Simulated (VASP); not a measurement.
# AlP (P6_3mc) in VASP: further runs

One crystal, AlP, is run at these levels: PBE+D3(BJ); tasks: single point, relaxation of cell and atoms.

Program: VASP 6.6.1. These are calculated values, not measurements. Logs are shortened: lines on timing, memory, paths and dates and some standing lists are left out, and cuts for length are marked.

## (1) The structure

It takes space group P6_3mc (No. 186, hexagonal). Conventional cell: a = 3.888 Å, b = 3.888 Å, c = 6.381 Å, α = 90.00°, β = 90.00°, γ = 120.00°. Around Al (site symmetry 3m) lie 4 P at 2.38 to 2.39 Å. Around P (site symmetry 3m) lie 4 Al at 2.38 to 2.39 Å.

Measurements of this composition are mostly on another form, of space group No. 216.

## (2) Single point, PBE+D3(BJ) (relaxed again under DFT PBE+D3(BJ), scalar-relativistic, plane waves, PAW)

Input file INCAR:

```
SYSTEM = AlP
ALGO = Fast ; EDIFF = 1E-6
ENCUT = 520 ; GGA = PE
ISIF = 2 ; ISMEAR = 0
IVDW = 12 ; LASPH = .TRUE.
LCHARG = .FALSE. ; LREAL = .FALSE.
LWAVE = .FALSE. ; NBANDS = 16
NELM = 100 ; PREC = Accurate
SIGMA = 0.02
```

Input file KPOINTS:

```
k-points
0
G
  9 9 4
  0 0 0
```

Input file POSCAR:

```
AlP
1.0
    3.8476217086      0.0000000000      0.0000000000
   -1.9238108543      3.3321381438      0.0000000000
    0.0000000000      0.0000000000      6.3206045736
Al P
2 2
Direct
    0.3333333333      0.6666666667      0.0001912808
    0.6666666667      0.3333333333      0.5001912808
    0.3333333333      0.6666666667      0.3748087192
    0.6666666667      0.3333333333      0.8748087192
```

Potentials or basis: VASP PAW PBE potentials, release 64 (Al, P).

Started as:

```sh
> cat potpaw_PBE.64/Al/POTCAR potpaw_PBE.64/P/POTCAR > POTCAR
> mpirun -np 1 vasp_std > vasp.out
```

OUTCAR:

```text
SYSTEM = AlP
   EDIFF = 1E-6
   ENCUT = 520
   GGA = PE
   ISIF = 2
   ISMEAR = 0
   IVDW = 12
   LASPH = .TRUE.
   LREAL = .FALSE.
   NELM = 100
   PREC = Accurate
 IVDW          = 12

 ion  position               nearest neighbor table
   1  0.333  0.667  0.000-   4 2.36   4 2.36   4 2.36   3 2.37
   2  0.667  0.333  0.500-   3 2.36   3 2.36   3 2.36   4 2.37
   3  0.333  0.667  0.375-   2 2.36   2 2.36   2 2.36   1 2.37
   4  0.667  0.333  0.875-   1 2.36   1 2.36   1 2.36   2 2.37

  LATTYP: Found a hexagonal cell.
 ALAT       =     3.8476217086
 C/A-ratio  =     1.6427302506

  Lattice vectors:

 A1 = (   3.8476217086,   0.0000000000,   0.0000000000)
 A2 = (  -1.9238108543,   3.3321381438,   0.0000000000)
 A3 = (   0.0000000000,   0.0000000000,   6.3206045736)

Analysis of symmetry for initial positions (statically):
=====================================================================
 Subroutine PRICEL returns:
 Original cell was already a primitive cell.

 Routine SETGRP: Setting up the symmetry group for a
 hexagonal supercell.

 Subroutine GETGRP returns: Found 12 space group operations
 (whereof  6 operations were pure point group operations)
 out of a pool of 24 trial point group operations.

The static configuration has the point symmetry C_3v.
 The point group associated with its full space group is C_6v.

Analysis of symmetry for dynamics (positions and initial velocities):
=====================================================================
 Subroutine PRICEL returns:
 Original cell was already a primitive cell.

 Routine SETGRP: Setting up the symmetry group for a
 hexagonal supercell.

 Subroutine GETGRP returns: Found 12 space group operations
 (whereof  6 operations were pure point group operations)
 out of a pool of 24 trial point group operations.

The dynamic configuration has the point symmetry C_3v.
 The point group associated with its full space group is C_6v.

 Subroutine INISYM returns: Found 12 space group operations
 (whereof  6 operations are pure point group operations),
 and found     1 'primitive' translations

----------------------------------------------------------------------------------------

                                     Primitive cell

  volume of cell :      81.0353

  direct lattice vectors                    reciprocal lattice vectors
     3.847621709  0.000000000  0.000000000     0.259900810  0.150053803  0.000000000
    -1.923810854  3.332138144  0.000000000     0.000000000  0.300107606  0.000000000
     0.000000000  0.000000000  6.320604574     0.000000000  0.000000000  0.158212713

  length of vectors
     3.847621709  3.847621709  6.320604574     0.300107606  0.300107606  0.158212713

  position of ions in fractional coordinates (direct lattice)
     0.333333333  0.666666667  0.000191281
     0.666666667  0.333333333  0.500191281
     0.333333333  0.666666667  0.374808719
     0.666666667  0.333333333  0.874808719

  ion indices of the primitive-cell ions
   primitive index   ion index
                 1           1
                 2           2
                 3           3
                 4           4

----------------------------------------------------------------------------------------

 KPOINTS: k-points

Automatic generation of k-mesh.
 Grid dimensions read from file:
 generate k-points for:    9    9    4

 Generating k-lattice:

  Cartesian coordinates                     Fractional coordinates (reciprocal lattice)
     0.028877868  0.016672645  0.000000000     0.111111111 -0.000000000  0.000000000
     0.000000000  0.033345290  0.000000000     0.000000000  0.111111111  0.000000000
     0.000000000  0.000000000  0.039553178     0.000000000  0.000000000  0.250000000

  Length of vectors
     0.033345290  0.033345290  0.039553178

  Shift w.r.t. Gamma in fractional coordinates (k-lattice)
     0.000000000  0.000000000  0.000000000

 Subroutine IBZKPT returns following result:
 ===========================================

 Found     36 irreducible k-points:

 Following reciprocal coordinates:
            Coordinates               Weight
  0.000000  0.000000  0.000000      1.000000
  0.111111 -0.000000  0.000000      6.000000
  0.222222 -0.000000  0.000000      6.000000
  0.333333  0.000000  0.000000      6.000000
  0.444444 -0.000000  0.000000      6.000000
  0.111111  0.111111  0.000000      6.000000
[... 16 lines left out ...]
  0.333333  0.222222  0.250000     24.000000
  0.333333  0.333333  0.250000      4.000000
 [... further k-points ...]
   k-points           NKPTS =     36   k-points in BZ     NKDIM =     36   number of bands    NBANDS=     16
   number of dos      NEDOS =    301   number of ions     NIONS =      4
   total plane-waves  NPLWV =  43200
   dimension x,y,z NGX =    30 NGY =   30 NGZ =   48
   dimension x,y,z NGXF=    60 NGYF=   60 NGZF=   96
   ions per type =               2   2
   NGX,Y,Z   is equivalent  to a cutoff of  12.96, 12.96, 12.63 a.u.
   NGXF,Y,Z  is equivalent  to a cutoff of  25.92, 25.92, 25.25 a.u.
 SYSTEM =  AlP
   PREC   = accura    normal or accurate (medium, high low for compatibility)
   ISTART =      0    job   : 0-new  1-cont  2-samecut
   ICHARG =      2    charge: 1-file 2-atom 10-const
   ISPIN  =      1    spin polarized calculation?
   LNONCOLLINEAR =      F non collinear calculations
   LSORBIT =      F    spin-orbit coupling
   LASPH  =      T    aspherical Exc in radial PAW
   ENCUT  =  520.0 eV  38.22 Ry    6.18 a.u.   7.15  7.15 11.75*2*pi/ulx,y,z
   NELM   =    100;   NELMIN=  2; NELMDL= -5     # of ELM steps
   EDIFF  = 0.1E-05   stopping-criterion for ELM
   LREAL  =      F    real-space projection
   EDIFFG = 0.1E-04   stopping-criterion for IOM
   NSW    =      0    number of steps for IOM
   IBRION =     -1    ionic relax: 0-MD 1-quasi-New 2-CG
   NFREE  =      0    steps in history (QN), initial steepest desc. (CG)
   ISIF   =      2    stress and relaxation
   ISYM   =      2    0-nonsym 1-usesym 2-fastsym
   POTIM  = 0.5000    time-step for ionic-motion
   TEBEG  =    0.0;   TEEND  =   0.0 temperature during run
   PSTRESS=    0.0 pullay stress
   NELECT =      16.0000    total number of electrons
   NUPDOWN=      -1.0000    fix difference up-down
   EMIN   =  10.00;   EMAX   =-10.00  energy-range for DOS
   EFERMI =   0.00;   METHOD = LEGACY
   ISMEAR =     0;   SIGMA  =   0.02  broadening in eV -4-tet -1-fermi 0-gaus
   EFERMI_NEDOS =   21; number of points for ismear=-14 and -15
   IALGO  =     68    algorithm
   IMIX   =      4    mixing-type and parameters
     AMIX     =   0.40;   BMIX     =  1.00
     AMIX_MAG =   1.60;   BMIX_MAG =  1.00
  volume/ion in A,a.u.               =      20.26       136.71
  Fermi-wavevector in a.u.,A,eV,Ry     =   0.953287  1.801450 12.364368  0.908755
  Thomas-Fermi vector in A             =   2.081928
   LORBIT       =      0    0 simple, 1 ext, 2 COOP (PROOUT), +10 PAW based schemes
   GGA     = PE    functional components
   LHFCALC =     F    Hartree Fock is set to
   AEXX    =    0.0000 exact exchange contribution
   IVDW    =    12    specifies the selected vdW correction
   LEPSILON=     F    determine dielectric tensor
   LRPA    =     F    only Hartree local field effects (RPA)
 non-spin polarized calculation
 RMM-DIIS sequential band-by-band and
 Gauss-broadening in eV      SIGMA  =   0.02
  energy-cutoff  :      520.00
  volume of cell :       81.04
 maximum number of plane-waves:      2208
 NGX is ok and might be reduce to    30
   NGX = 15   NGY = 15   NGZ = 23

 number of electron      15.9999999 magnetization

 Free energy of the ion-electron system (eV)
  ---------------------------------------------------
  ext. energy  EPLUGINS =         0.00000000
  ---------------------------------------------------
  free energy    TOTEN  =       -20.72060523 eV

  energy without entropy =      -20.72060523  energy(sigma->0) =      -20.72060523

 E-fermi :   4.8496     XC(G=0):  -9.2187

 val. band max:        4.7266602931   @ k =   0.0000   0.0000   0.0000
 cond. band min:       6.6991465559   @ k =   0.4444  -0.0000   0.0000
 fundamental gap:      1.9724862629
 Fermi energy:         4.8495952447

 k-point     1 :       0.0000    0.0000    0.0000
  band No.  band energies     occupation
      1      -6.9220      2.00000
      2      -5.2306      2.00000
      3      -0.9440      2.00000
      4       3.7908      2.00000
      5       3.7908      2.00000
      6       4.6013      2.00000
[... 8 lines left out ...]
     15      10.5401      0.00000
     16      11.9123      0.00000

 k-point     2 :       0.1111   -0.0000    0.0000
  band No.  band energies     occupation
      1      -6.7998      2.00000
      2      -5.1384      2.00000
      3      -0.8362      2.00000
      4       2.9627      2.00000
      5       3.5724      2.00000
      6       3.9704      2.00000
[... 8 lines left out ...]
     15      10.9890      0.00000
     16      11.1399      0.00000

 k-point     3 :       0.2222   -0.0000    0.0000
  band No.  band energies     occupation
      1      -6.4469      2.00000
      2      -4.8944      2.00000
      3      -0.5569      2.00000
      4       1.6098      2.00000
      5       2.5972      2.00000
      6       3.1395      2.00000
[... 8 lines left out ...]
     15      11.7459      0.00000
     16      11.8171      0.00000

 k-point     4 :       0.3333    0.0000    0.0000
  band No.  band energies     occupation
      1      -5.9183      2.00000
      2      -4.6240      2.00000
      3      -0.4140      2.00000
      4       0.7942      2.00000
      5       1.3071      2.00000
      6       2.7593      2.00000
[... 8 lines left out ...]
     15      12.2857      0.00000
     16      13.0651      0.00000
[... 324 lines left out ...]
 k-point    22 :       0.2222    0.2222    0.2500
  band No.  band energies     occupation
      1      -5.4916      2.00000
      2      -4.7202      2.00000
      3      -0.3573      2.00000
      4       0.4964      2.00000
      5       1.7606      2.00000
      6       1.8201      2.00000
[... 8 lines left out ...]
     15      11.2450      0.00000
     16      12.7391      0.00000

 k-point    23 :       0.3333    0.2222    0.2500
  band No.  band energies     occupation
      1      -5.0309      2.00000
      2      -4.6139      2.00000
      3      -0.5429      2.00000
      4      -0.0733      2.00000
      5       1.1881      2.00000
      6       2.2316      2.00000
[... 8 lines left out ...]
     15      12.7283      0.00000
     16      13.0435      0.00000

 k-point    24 :       0.3333    0.3333    0.2500
  band No.  band energies     occupation
      1      -4.7198      2.00000
      2      -4.7198      2.00000
      3      -0.2967      2.00000
      4      -0.2967      2.00000
      5       0.7507      2.00000
      6       1.8891      2.00000
[... 8 lines left out ...]
     15      12.6848      0.00000
     16      12.9003      0.00000

 [... further k-points ...]

------------------------ aborting loop because EDIFF is reached ----------------------------------------

 Edisp (eV)   -1.23558

 E8    (eV) :    -0.5108

  FORCE on cell =-STRESS in cart. coord.  units (eV):
  Direction    XX          YY          ZZ          XY          YZ          ZX
  --------------------------------------------------------------------------------------
  -------------------------------------------------------------------------------------
  Total      -0.05115    -0.05115    -0.04583     0.00000     0.00000    -0.00000
  in kB      -1.01132    -1.01132    -0.90618     0.00000     0.00000    -0.00000
  external pressure =       -0.98 kB  Pullay stress =        0.00 kB

 VOLUME and BASIS-vectors are now :
 -----------------------------------------------------------------------------
  energy-cutoff  :      520.00
  volume of cell :       81.04
      direct lattice vectors                 reciprocal lattice vectors
     3.847621709  0.000000000  0.000000000     0.259900810  0.150053803  0.000000000
    -1.923810854  3.332138144  0.000000000     0.000000000  0.300107606  0.000000000
     0.000000000  0.000000000  6.320604574     0.000000000  0.000000000  0.158212713

 POSITION                                       TOTAL-FORCE (eV/Angst)
 -----------------------------------------------------------------------------------
     -0.00000      2.22143      0.00121         0.000000      0.000000     -0.000291
      1.92381      1.11071      3.16151        -0.000000      0.000000     -0.000291
     -0.00000      2.22143      2.36902        -0.000000      0.000000      0.000291
      1.92381      1.11071      5.52932         0.000000     -0.000000      0.000291
 -----------------------------------------------------------------------------------
    total drift:                               -0.000000      0.000000      0.000170

  FREE ENERGIE OF THE ION-ELECTRON SYSTEM (eV)
  ---------------------------------------------------
  free  energy   TOTEN  =       -21.9561879123 eV

  energy  without entropy=      -21.9561879123  energy(sigma->0) =      -21.95618791
```

It took 31 s on 1 thread of Intel Xeon Platinum 8488C (Sapphire Rapids), shared host; peak memory 0.22 GiB.

What came out:

- Free energy: -21.9562 eV
- Pressure: -0.1 GPa
- Band gap on the k mesh: 1.97 eV, indirect (least direct gap 2.45 eV)
- Dispersion energy per atom: -0.309 eV

Caveat: an odd mesh through Γ misses points on the zone boundary, where band edges often lie.

## (3) Relaxation of cell and atoms, PBE+D3(BJ)

Input file INCAR:

```
PREC     = Accurate       # precision mode
ENCUT    = 600            # plane-wave cutoff, eV
EDIFF    = 1E-6           # SCF threshold, eV
ISMEAR   = 0              # smearing method
SIGMA    = 0.02           # smearing width, eV
LREAL    = F              # projectors in reciprocal space
LASPH    = T              # aspherical terms in the spheres
NELM     = 100            # most SCF steps
ALGO     = Fast           # electronic algorithm
ISIF     = 3              # what is computed and relaxed
LWAVE    = F              # write WAVECAR
LCHARG   = F              # write CHGCAR
GGA      = PE             # functional
IVDW     = 12             # dispersion correction
IBRION   = 2              # ionic algorithm
NSW      = 70             # ionic steps
EDIFFG   = -0.005         # ionic threshold
```

Input file KPOINTS:

```
regular mesh
0
Gamma
  9 9 4
```

Input file POSCAR:

```
AlP
1.0
    3.8876750279      0.0000000000      0.0000000000
   -1.9438375140      3.3668253358      0.0000000000
    0.0000000000      0.0000000000      6.3807248125
Al P
2 2
Direct
    0.3333333333      0.6666666667      0.0000436902
    0.6666666667      0.3333333333      0.5000436902
    0.3333333333      0.6666666667      0.3749563098
    0.6666666667      0.3333333333      0.8749563098
```

Potentials or basis: VASP PAW PBE potentials, release 64 (Al, P).

Started as:

```sh
> cat potpaw_PBE.64/Al/POTCAR potpaw_PBE.64/P/POTCAR > POTCAR
> mpirun -np 1 vasp_std > vasp.out
```

Wall time 82 s (1 thread of Intel Xeon Platinum 8488C (Sapphire Rapids), shared host); peak memory 0.25 GiB.

The run converged. Its results:

```yaml
Free_energy: -21.9569 eV
Relaxed_volume: 20.24 Å³/atom
Relaxed_cell: a = 3.847 Å, b = 3.847 Å, c = 6.319 Å, α = 90.00°, β = 90.00°, γ = 120.00°
Space_group_after_relaxing_to_0.05_Å: P6_3mc (No. 186)
Energy_gained_by_relaxing: 5.3 meV/atom
Ionic_steps: 7
Pressure_after_relaxing: 0.0 GPa
Band_gap_on_the_k_mesh: 1.97 eV, indirect (least direct gap 2.45 eV)
Dispersion_energy_per_atom: -0.309 eV
```

The path:
| step | energy change (eV) | largest force (eV/Å) | pressure (GPa) | volume (Å³) |
| --- | --- | --- | --- | --- |
| 1 | 0.0000 | 0.0038 | -2.61 | 83.52 |
| 2 | -0.0133 | 0.0132 | 1.72 | 79.47 |
| 3 | -0.0211 | 0.0095 | -0.02 | 80.98 |
| 4 | -0.0211 | 0.0096 | 0.05 | 80.93 |
| 5 | -0.0211 | 0.0029 | -0.02 | 80.99 |
| 6 | -0.0211 | 0.0031 | -0.02 | 80.99 |
| 7 | -0.0211 | 0.0010 | -0.01 | 80.98 |

Final structure:
```yaml
crystal:
  lattice:
    - [3.84684, 0.00000, 0.00000]
    - [-1.92342, 3.33146, 0.00000]
    - [0.00000, 0.00000, 6.31875]
  atoms:
    - { symbol: Al, position: [0.33333, 0.66667, 0.00017] }
    - { symbol: Al, position: [0.66667, 0.33333, 0.50017] }
    - { symbol: P, position: [0.33333, 0.66667, 0.37483] }
    - { symbol: P, position: [0.66667, 0.33333, 0.87483] }
```

Levels at points of the mesh, in eV from the valence-band top:
```tsv
k point	band 5	band 6	band 7	band 8	band 9	band 10	band 11	band 12
(0.00, 0.00, 0.00)	-0.94	-0.12	0.00	0.00	2.45	3.36	4.25	4.25
(0.00, 0.00, 0.50)	-0.52	-0.52	-0.52	-0.52	3.28	3.28	4.77	4.77
```

Caveat: an odd mesh through Γ misses points on the zone boundary, where band edges often lie.
